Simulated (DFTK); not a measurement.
# Na (Im-3m) in DFTK: settings compared

One crystal, Na, is run at these levels: PBEsol, AM05, RPBE; tasks: band structure, equation of state, single point.

Program: DFTK 0.8.2. These are calculated values, not measurements. Logs are shortened: lines on timing, memory, paths and dates and some standing lists are left out, and cuts for length are marked.

### 1 Starting point

It takes space group Im-3m (No. 229, cubic). Conventional cell: a = 4.282 Å, b = 4.282 Å, c = 4.282 Å, α = 90.00°, β = 90.00°, γ = 90.00°. Na (site symmetry m-3m) is surrounded by 8 Na at 3.71 Å.

### 2 Band structure, PBEsol

File run.jl:

```julia
using DFTK
using PseudoPotentialData
using Unitful, UnitfulAtomic
using LinearAlgebra, Printf
include("save.jl")
disable_threading()

lines = readlines("Na.cif")
tag(name) = parse(Float64, split(only(filter(startswith(name), lines)))[2])
a, b, c = tag.(["_cell_length_a", "_cell_length_b", "_cell_length_c"])
α, β, γ = deg2rad.(tag.(["_cell_angle_alpha", "_cell_angle_beta", "_cell_angle_gamma"]))
cx, cy  = cos(β), (cos(α) - cos(β) * cos(γ)) / sin(γ)
lattice = austrip(1u"Å") * [a b*cos(γ) c*cx; 0 b*sin(γ) c*cy; 0 0 c*sqrt(1 - cx^2 - cy^2)]
sites     = split.(lines[findlast(startswith("_atom_site_"), lines)+1:end])
symbols   = [Symbol(s[2]) for s in sites]
positions = [parse.(Float64, s[5:7]) for s in sites]
pseudopotentials = Dict(:Na => "Na.upf")
elements = Dict(s => ElementPsp(s, pseudopotentials; rcut=10.0) for s in unique(symbols))
atoms    = [elements[s] for s in symbols]

build_model(lattice, positions; symmetries=true) =
    model_DFT(lattice, atoms, positions;
              functionals=PBEsol(),
              temperature=austrip(0.05u"eV"),
              smearing=Smearing.FermiDirac(),
              symmetries)
Ecut  = 30.0  # hartree
kgrid = [9, 9, 9]
tol   = 1e-6
to_GPa = ustrip(uconvert(u"GPa", 1u"hartree/bohr^3"))

model = build_model(lattice, positions)
basis = PlaneWaveBasis(model; Ecut, kgrid)
display(basis)
scfres = self_consistent_field(basis;
                               tol,
                               nbandsalg=AdaptiveBands(model; n_bands_converge=9))
display(scfres.energies)
@printf "Fermi level: %.6f eV\n" ustrip(auconvert(u"eV", something(scfres.εF, NaN)))
forces = compute_forces_cart(scfres)
println("Forces (eV/Å)")
for (s, f) in zip(symbols, forces)
    @printf "%-3s %12.6f %12.6f %12.6f\n" s ustrip.(auconvert.(u"eV/Å", f))...
end
stress = compute_stresses_cart(scfres)
println("Stress (GPa)")
display(round.(stress * to_GPa; digits=4))
println("Levels at the first k-point (eV): ", round.(ustrip.(auconvert.(u"eV", scfres.eigenvalues[1][1:scfres.n_bands_converge])); digits=4))
save_scf!(scfres; forces, stress)

points = Dict("G" => [0.0, 0.0, 0.0], "H" => [0.5, -0.5, 0.5], "P" => [0.25, 0.25, 0.25], "N" => [0.0, 0.0, 0.5])
segments = [("G", "H", 10), ("H", "N", 7), ("N", "G", 7), ("G", "P", 8), ("P", "H", 8), ("P", "N", 5)]
kcoords = vcat([[points[a] + t * (points[b] - points[a]) for t in range(0, 1, n)] for (a, b, n) in segments]...)
bands = compute_bands(scfres, ExplicitKpoints(kcoords); n_bands=11, tol=1e-5)
for (k, ε) in zip(bands.basis.kpoints, bands.eigenvalues)
    @printf "%d %8.4f %8.4f %8.4f " k.spin k.coordinate...
    println(join([@sprintf("%9.4f", e) for e in ustrip.(auconvert.(u"eV", ε .- scfres.εF))]))
end
results["band_energies"] = rows(bands.eigenvalues); results["band_kpoints"] = rows(kcoords)
```

File Na.cif:

```cif
data_Na
_cell_length_a 3.70832078
_cell_length_b 3.70832078
_cell_length_c 3.70832078
_cell_angle_alpha 109.47122063
_cell_angle_beta 109.47122063
_cell_angle_gamma 109.47122063
_space_group_name_H-M_alt 'P1'
_space_group_name_Hall 'P 1'
_space_group_IT_number 1
loop_
_space_group_symop_operation_xyz
'x,y,z'
loop_
_atom_site_label
_atom_site_type_symbol
_atom_site_symmetry_multiplicity
_atom_site_Wyckoff_symbol
_atom_site_fract_x
_atom_site_fract_y
_atom_site_fract_z
_atom_site_occupancy
Na1 Na 1 a 0.0000000000 0.0000000000 0.0000000000 1
```

Potentials or basis: SPMS 1.0 (PBE).

The run is started by

```console
> julia --threads=1 run.jl  # save.jl only writes the numbers to a file and isn't shown; printed stress counts tension as positive; times include loading and compiling
```

The log of the run:

```text
PlaneWaveBasis discretization:

    Ecut                 : 30.0 Ha
    fft_size             : (40, 40, 40), 64000 total points
    kgrid                : MonkhorstPack([9, 9, 9])
    num.   red. kpoints  : 729
    num. irred. kpoints  : 35

    Discretized Model(gga_x_pbe_sol+gga_c_pbe_sol, 3D):
        lattice (in Bohr)    : [7.00771   , -2.3359   , -2.3359   ]
                               [0         , 6.60693   , -3.30347  ]
                               [0         , 0         , 5.72177   ]
        unit cell volume     : 264.92 Bohr³

        atoms                : Na
        atom potentials      : ElementPsp(:Na, "Na.upf")

        num. electrons       : 9
        spin polarization    : none
        temperature          : 0.0018375 Ha
        smearing             : DFTK.Smearing.FermiDirac()

        terms                : Kinetic()
                               AtomicLocal()
                               AtomicNonlocal()
                               Ewald(nothing)
                               PspCorrection()
                               Hartree()
                               Xc(gga_x_pbe_sol, gga_c_pbe_sol)
                               Entropy()
n     Energy            log10(ΔE)   log10(Δρ)   Diag   Δtime
---   ---------------   ---------   ---------   ----   ------
  1   -41.68105226821                   -1.83    3.9    2.67s
  2   -41.68123915286       -3.73       -2.41    1.0    2.01s
  3   -41.68125547679       -4.79       -2.64    2.8    2.30s
  4   -41.68125501347   +   -6.33       -2.74    1.1    1.79s
  5   -41.68125548662       -6.32       -3.00    1.1    1.01s
  6   -41.68125564833       -6.79       -3.20    1.1    1.68s
  7   -41.68125572401       -7.12       -3.64    1.0    1.71s
  8   -41.68125573805       -7.85       -4.15    1.6    1.05s
  9   -41.68125573928       -8.91       -4.17    2.0    2.11s
 10   -41.68125574023       -9.02       -4.87    1.0    1.72s
 11   -41.68125574025      -10.55       -4.93    2.1    1.37s
 12   -41.68125574028      -10.67       -5.31    1.0    1.64s
 13   -41.68125574028      -11.19       -5.81    1.1    1.75s
 14   -41.68125574028      -12.46       -6.40    1.4    1.03s
Energy breakdown (in Ha):
    Kinetic             20.3657221
    AtomicLocal         -44.1646016
    AtomicNonlocal      -10.6136334
    Ewald               -18.2145904
    PspCorrection       0.4634182
    Hartree             16.4794962
    Xc                  -5.9969469
    Entropy             -0.0001199

    total               -41.681255740283
Fermi level: 0.351816 eV
Forces (eV/Å)
Na     -0.000000     0.000000    -0.000000
Stress (GPa)
3×3 StaticArraysCore.SMatrix{3, 3, Float64, 9} with indices SOneTo(3)×SOneTo(3):
  0.4461  0.0      0.0
  0.0     0.4461  -0.0
 -0.0     0.0      0.4461
Levels at the first k-point (eV): [-52.5338, -24.4229, -24.4229, -24.4229, -2.8092, 11.7493, 11.7493, 11.7493, 12.7014]
1   0.0000   0.0000   0.0000  -52.8856 -24.7747 -24.7747 -24.7747  -3.1610  11.3975  11.3975  11.3975  12.3496  12.3496  12.8378
1   0.0556  -0.0556   0.0556  -52.8855 -24.7758 -24.7753 -24.7753  -3.0560  10.4320  10.4320  10.8635  11.4978  11.8288  13.1527
1   0.1111  -0.1111   0.1111  -52.8853 -24.7790 -24.7771 -24.7771  -2.7422   9.1315   9.1315   9.3584  10.8693  11.7984  13.4238
1   0.1667  -0.1667   0.1667  -52.8849 -24.7833 -24.7798 -24.7798  -2.2232   7.9685   7.9685   8.0490   9.8201  12.2993  13.8447
1   0.2222  -0.2222   0.2222  -52.8844 -24.7878 -24.7832 -24.7832  -1.5047   6.9398   6.9814   6.9814   8.8083  12.9998  14.4304
1   0.2778  -0.2778   0.2778  -52.8840 -24.7915 -24.7870 -24.7870  -0.5941   6.0317   6.1760   6.1760   7.9009  13.3677  13.8989
[... 37 lines left out ...]
1   0.0625   0.0625   0.4375  -52.8841 -24.8029 -24.7854 -24.7756   0.8814   1.2947   6.5873   7.5886  10.6119  11.4522  15.8054
1   0.0000   0.0000   0.5000  -52.8841 -24.8041 -24.7848 -24.7746   0.7636   1.1664   7.9766   8.8752   8.9722   9.9978  15.6938
```

Run time: 59 s. Hardware: 1 thread of Intel Xeon 6975P-C (Granite Rapids), shared host; peak memory 1.5 GiB.

What came out:

```yaml
Free_energy: -1134.2047 eV
Band_gap_on_the_k_mesh: none (metal or under the smearing width)
```

Levels at the corners of the path, in eV from the Fermi level:
| point | band 1 | band 2 | band 3 | band 4 | band 5 | band 6 | band 7 | band 8 | band 9 |
| --- | --- | --- | --- | --- | --- | --- | --- | --- | --- |
| Γ | -52.89 | -24.77 | -24.77 | -24.77 | -3.16 | 11.40 | 11.40 | 11.40 | 12.35 |
| H | -52.88 | -24.80 | -24.80 | -24.80 | 4.42 | 4.42 | 4.76 | 4.76 | 4.76 |
| N | -52.88 | -24.80 | -24.78 | -24.77 | 0.76 | 1.17 | 7.98 | 8.88 | 8.97 |
| Γ | -52.89 | -24.77 | -24.77 | -24.77 | -3.16 | 11.40 | 11.40 | 11.40 | 12.35 |
| P | -52.88 | -24.79 | -24.79 | -24.79 | 2.66 | 2.66 | 2.66 | 4.14 | 16.88 |
| H | -52.88 | -24.80 | -24.80 | -24.80 | 4.42 | 4.42 | 4.76 | 4.76 | 4.76 |
| P | -52.88 | -24.79 | -24.79 | -24.79 | 2.66 | 2.66 | 2.66 | 4.14 | 16.88 |
| N | -52.88 | -24.80 | -24.78 | -24.77 | 0.76 | 1.17 | 7.98 | 8.88 | 8.97 |

Caveat: the cutoff is short for these potentials, so energies and forces aren't converged, fitted volumes are rough and the log's stress (off by 3 to 10 GPa or more in trials) isn't used; the potentials were made for another functional, which shifts forces and pressure.

### 3 Equation of state, PBEsol

File run.jl:

```julia
using DFTK
using PseudoPotentialData
using Unitful, UnitfulAtomic
using LinearAlgebra, Printf
include("save.jl")
disable_threading()

lines     = readlines("POSCAR")
lattice   = austrip(1u"Å") * parse(Float64, lines[2]) * hcat([parse.(Float64, split(l)) for l in lines[3:5]]...)
symbols   = vcat([fill(Symbol(s), parse(Int, n)) for (s, n) in zip(split(lines[6]), split(lines[7]))]...)
positions = [parse.(Float64, split(l)[1:3]) for l in lines[9:8+length(symbols)]]
pseudopotentials = Dict(:Na => "Na.upf")
elements = Dict(s => ElementPsp(s, pseudopotentials; rcut=10.0) for s in unique(symbols))
atoms    = [elements[s] for s in symbols]

build_model(lattice, positions; symmetries=true) =
    model_DFT(lattice, atoms, positions;
              functionals=PBEsol(),
              temperature=austrip(0.05u"eV"),
              smearing=Smearing.FermiDirac(),
              symmetries)
Ecut  = 44.0  # hartree
kgrid = [6, 6, 6]
tol   = 1e-6
to_GPa = ustrip(uconvert(u"GPa", 1u"hartree/bohr^3"))

results["points"] = []
for scale in [0.94, 0.96, 0.98, 1.0, 1.02, 1.04, 1.06]
    println("\n=== scale = ", scale)
    model = build_model(cbrt(scale) * lattice, positions)
    basis = PlaneWaveBasis(model; Ecut, kgrid)
    t0 = time()
    scfres = self_consistent_field(basis;
                                   tol,
                                   nbandsalg=AdaptiveBands(model; n_bands_converge=9))
    seconds = time() - t0
    @printf "SCF: %d iterations, %.1f s\n" scfres.n_iter seconds
    forces = compute_forces_cart(scfres)
    stress = compute_stresses_cart(scfres)
    @printf "V = %.5f Å^3  F = %.8f Ha  max force = %.5f eV/Å  p = %.4f GPa\n" ustrip(auconvert(u"Å^3", model.unit_cell_volume)) scfres.energies.total ustrip(auconvert(u"eV/Å", maximum(norm, forces))) (-tr(stress) / 3 * to_GPa)
    push!(results["points"], save_scf!(scfres; forces, stress, d=Dict{String,Any}("seconds" => seconds, "n_matvec" => get(scfres, :n_matvec, 0))))
end

# third-order Birch-Murnaghan fit in x = V^(-2/3)
V = [0.94, 0.96, 0.98, 1.0, 1.02, 1.04, 1.06] * abs(det(lattice))
E = [p["total"] for p in results["points"]]
x = V .^ (-2 / 3)
c = [x .^ 0 x x .^ 2 x .^ 3] \ E
Δ = c[3]^2 - 3c[2] * c[4]
if Δ > 0
    x0 = (-c[3] + sqrt(Δ)) / 3c[4]
    B0 = 4 / 9 * x0^(7 / 2) * (2c[3] + 6c[4] * x0)
    @printf "V0 = %.4f Å^3  B0 = %.2f GPa\n" ustrip(auconvert(u"Å^3", x0^(-3 / 2))) B0 * to_GPa
end
```

File POSCAR:

```
Na
1.0
   -2.1410000000      2.1410000000      2.1410000000
    2.1410000000     -2.1410000000      2.1410000000
    2.1410000000      2.1410000000     -2.1410000000
Na
1
Direct
    0.0000000000      0.0000000000      0.0000000000
```

Potentials or basis: PseudoDojo 0.4 stringent (PBEsol).

The run is started by

```console
> julia --threads=1 run.jl  # save.jl only writes the numbers to a file and isn't shown; printed stress counts tension as positive; times include loading and compiling
```

The log of the run:

```text
=== scale = 0.94
n     Energy            log10(ΔE)   log10(Δρ)   Diag   Δtime
---   ---------------   ---------   ---------   ----   ------
  1   -45.63092448249                   -1.95    4.9    2.57s
  2   -45.63113444409       -3.68       -2.45    1.0    1.92s
  3   -45.63115444186       -4.70       -2.62    3.2    1.39s
  4   -45.63115324825   +   -5.92       -2.61    1.8    1.91s
  5   -45.63115480726       -5.81       -3.16    1.0    1.75s
  6   -45.63115493682       -6.89       -3.88    1.8    1.15s
  7   -45.63115493601   +   -9.09       -3.85    1.9    1.74s
  8   -45.63115493998       -8.40       -4.34    1.1    1.65s
  9   -45.63115494048       -9.30       -4.92    1.2    887ms
 10   -45.63115494055      -10.13       -5.61    2.2    1.97s
[... 61 further cycles ...]
  2   -45.63068170147       -3.61       -2.44    1.0    831ms
  3   -45.63070615961       -4.61       -2.56    3.2    2.01s
  4   -45.63070393821   +   -5.65       -2.48    1.9    1.17s
  5   -45.63070658773       -5.58       -3.01    1.0    1.48s
  6   -45.63070682229       -6.63       -3.70    1.9    1.77s
  7   -45.63070682343       -8.94       -3.74    1.8    990ms
  8   -45.63070683037       -8.16       -4.71    1.0    1.55s
  9   -45.63070683050       -9.87       -4.94    2.4    1.15s
 10   -45.63070683054      -10.45       -5.55    1.4    1.60s
 11   -45.63070683054      -11.65       -6.14    2.0    1.81s
SCF: 11 iterations, 17.6 s
V = 41.61174 Å^3  F = -45.63070683 Ha  max force = 0.00000 eV/Å  p = -0.7467 GPa
V0 = 36.8342 Å^3  B0 = 7.62 GPa
```

Run time: 3.6 min. Hardware: 1 thread of Intel Xeon 6975P-C (Granite Rapids), shared host; peak memory 1.5 GiB.

What came out:

```yaml
Equilibrium_volume: "36.83 Å³/atom (rough: see the caveat)"
Bulk_modulus: 7.6 GPa (rough)
```

Energy against volume, from the lowest point:
```
volume (Å³/atom)  energy (meV/atom)
          36.901               0.00
          37.686               0.45
          38.471               1.62
          39.256               3.43
          40.041               5.83
          40.827               8.77
          41.612              12.19
```

Caveat: the minimum lies near or beyond the end of the volumes run.

### 4 Equation of state, AM05

Edit run.jl of step 3 so:

```diff
@@ -7,6 +7,8 @@
 
-lines     = readlines("POSCAR")
-lattice   = austrip(1u"Å") * parse(Float64, lines[2]) * hcat([parse.(Float64, split(l)) for l in lines[3:5]]...)
-symbols   = vcat([fill(Symbol(s), parse(Int, n)) for (s, n) in zip(split(lines[6]), split(lines[7]))]...)
-positions = [parse.(Float64, split(l)[1:3]) for l in lines[9:8+length(symbols)]]
+# lattice vectors are the columns
+lattice = austrip(1u"Å") * [        -2.141          2.141          2.141;
+                    2.141         -2.141          2.141;
+                    2.141          2.141         -2.141]
+symbols   = [:Na]
+positions = [[0.0, 0.0, 0.0]]
 pseudopotentials = Dict(:Na => "Na.upf")
@@ -17,3 +19,3 @@
     model_DFT(lattice, atoms, positions;
-              functionals=PBEsol(),
+              functionals=[:gga_x_am05, :gga_c_am05],
               temperature=austrip(0.05u"eV"),
@@ -21,4 +23,4 @@
               symmetries)
-Ecut  = 44.0  # hartree
-kgrid = [6, 6, 6]
+Ecut  = 35.0  # hartree
+kgrid = [7, 7, 7]
 tol   = 1e-6
```

Potentials or basis: SG15 1.2 (PBE).

The run is started by

```console
> julia --threads=1 run.jl  # save.jl only writes the numbers to a file and isn't shown; printed stress counts tension as positive; times include loading and compiling
```

Wall time 2.8 min (1 thread of Intel Xeon 6975P-C (Granite Rapids), shared host); peak memory 1.5 GiB.

It converged, with:

```
Equilibrium volume : 37.63 Å³/atom (rough: see the caveat)
Bulk modulus       : 7.7 GPa (rough)
```

Energy against volume, from the lowest point:
```tsv
volume (Å³/atom)	energy (meV/atom)
36.901	0.35
37.686	0.00
38.471	0.43
39.256	1.55
40.041	3.30
40.827	5.58
41.612	8.37
```

Caveat: the cutoff is short for these potentials, so energies and forces aren't converged, fitted volumes are rough and the log's stress (off by 3 to 10 GPa or more in trials) isn't used; the potentials were made for another functional, which shifts forces and pressure.

### 5 Single point, AM05, 36.90 Å³/atom (volume scaled by 0.94)

run.jl is that of step 4.

The run is started by

```console
> julia --threads=1 run.jl  # one pass of the loop, scale = 0.94; save.jl only writes the numbers to a file and isn't shown; printed stress counts tension as positive; times include loading and compiling
```

Wall time 13 s (1 thread of Intel Xeon 6975P-C (Granite Rapids), shared host).

Results (log left out):

* Free energy: -1155.6709 eV
* Band gap on the k mesh: none (metal or under the smearing width)

Caveat: the cutoff is short for these potentials, so energies and forces aren't converged, fitted volumes are rough and the log's stress (off by 3 to 10 GPa or more in trials) isn't used; the potentials were made for another functional, which shifts forces and pressure.

### 6 Single point, AM05, 37.69 Å³/atom (volume scaled by 0.96)

run.jl is that of step 5.

Potentials or basis: SG15 1.2 (PBE).

The run is started by

```console
> julia --threads=1 run.jl  # one pass of the loop, scale = 0.96; save.jl only writes the numbers to a file and isn't shown; printed stress counts tension as positive; times include loading and compiling
```

It took 12 s on 1 thread of Intel Xeon 6975P-C (Granite Rapids), shared host.

Results (log left out):

* Free energy: -1155.6713 eV
* Band gap on the k mesh: none (metal or under the smearing width)

Caveat: the cutoff is short for these potentials, so energies and forces aren't converged, fitted volumes are rough and the log's stress (off by 3 to 10 GPa or more in trials) isn't used; the potentials were made for another functional, which shifts forces and pressure.

### 7 Single point, AM05, 38.47 Å³/atom (volume scaled by 0.98)

run.jl is that of step 6.

The run is started by

```console
> julia --threads=1 run.jl  # one pass of the loop, scale = 0.98; save.jl only writes the numbers to a file and isn't shown; printed stress counts tension as positive; times include loading and compiling
```

Run time: 12 s. Hardware: 1 thread of Intel Xeon 6975P-C (Granite Rapids), shared host.

It converged, with:

```yaml
Free_energy: -1155.6708 eV
Band_gap_on_the_k_mesh: none (metal or under the smearing width)
```

Caveat: the cutoff is short for these potentials, so energies and forces aren't converged, fitted volumes are rough and the log's stress (off by 3 to 10 GPa or more in trials) isn't used; the potentials were made for another functional, which shifts forces and pressure.

### 8 Single point, AM05, 39.26 Å³/atom

run.jl is that of step 7.

The run is started by

```console
> julia --threads=1 run.jl  # one pass of the loop, scale = 1.0; save.jl only writes the numbers to a file and isn't shown; printed stress counts tension as positive; times include loading and compiling
```

Wall time 12 s (1 thread of Intel Xeon 6975P-C (Granite Rapids), shared host).

It converged, with:

- Free energy: -1155.6697 eV
- Band gap on the k mesh: none (metal or under the smearing width)

Caveat: the cutoff is short for these potentials, so energies and forces aren't converged, fitted volumes are rough and the log's stress (off by 3 to 10 GPa or more in trials) isn't used; the potentials were made for another functional, which shifts forces and pressure.

### 9 Single point, AM05, 40.04 Å³/atom (volume scaled by 1.02)

run.jl is that of step 8.

Potentials or basis: SG15 1.2 (PBE).

The run is started by

```console
> julia --threads=1 run.jl  # one pass of the loop, scale = 1.02; save.jl only writes the numbers to a file and isn't shown; printed stress counts tension as positive; times include loading and compiling
```

Run time: 11 s. Hardware: 1 thread of Intel Xeon 6975P-C (Granite Rapids), shared host.

Results (log left out):

```yaml
Free_energy: -1155.6680 eV
Band_gap_on_the_k_mesh: none (metal or under the smearing width)
```

Caveat: the cutoff is short for these potentials, so energies and forces aren't converged, fitted volumes are rough and the log's stress (off by 3 to 10 GPa or more in trials) isn't used; the potentials were made for another functional, which shifts forces and pressure.

### 10 Single point, AM05, 40.83 Å³/atom (volume scaled by 1.04)

run.jl is that of step 9.

The run is started by

```console
> julia --threads=1 run.jl  # one pass of the loop, scale = 1.04; save.jl only writes the numbers to a file and isn't shown; printed stress counts tension as positive; times include loading and compiling
```

Wall time 12 s (1 thread of Intel Xeon 6975P-C (Granite Rapids), shared host).

It converged, with:

```
Free energy            : -1155.6657 eV
Band gap on the k mesh : none (metal or under the smearing width)
```

Caveat: the cutoff is short for these potentials, so energies and forces aren't converged, fitted volumes are rough and the log's stress (off by 3 to 10 GPa or more in trials) isn't used; the potentials were made for another functional, which shifts forces and pressure.

(Continued in part 2 of 2.)
